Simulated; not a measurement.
Cell and atoms are relaxed with the symmetry kept. Start:

```yaml
crystal:
  lattice:
    - [0.00000, 2.13550, 2.13550]
    - [2.13550, 0.00000, 2.13550]
    - [2.13550, 2.13550, 0.00000]
  atoms:
    - { symbol: V, position: [0.00000, 0.00000, 0.00000] }
    - { symbol: H, position: [0.25000, 0.25000, 0.25000] }
    - { symbol: H, position: [0.75000, 0.75000, 0.75000] }
```

These are results of DFT PBE, scalar-relativistic, plane waves, PAW, not measurements.

Cutoff 420 eV; k points 16×16×16 on the computed 3-atom cell (Γ-centred); Gaussian smearing, width 0.10 eV; no spin polarisation.

Problem. What does it relax to?

Solution. The volume goes down by 0.27 Å³/atom to 6.22 Å³/atom, and the energy falls by 6.2 meV/atom. Final structure:
```
CELL_PARAMETERS angstrom
0.00000 2.10506 2.10506
2.10506 0.00000 2.10506
2.10506 2.10506 0.00000
ATOMIC_POSITIONS crystal
V 0.00000 0.00000 0.00000
H 0.25000 0.25000 0.25000
H 0.75000 0.75000 0.75000
```

A run of the PBE cell relaxation behind this (3 atoms in its input) needed 1.7 s of wall time on 4 threads of AMD EPYC 9R45 (Zen 5), with a peak memory of 0.4 GiB. The host was shared with other jobs. The program was a development build.
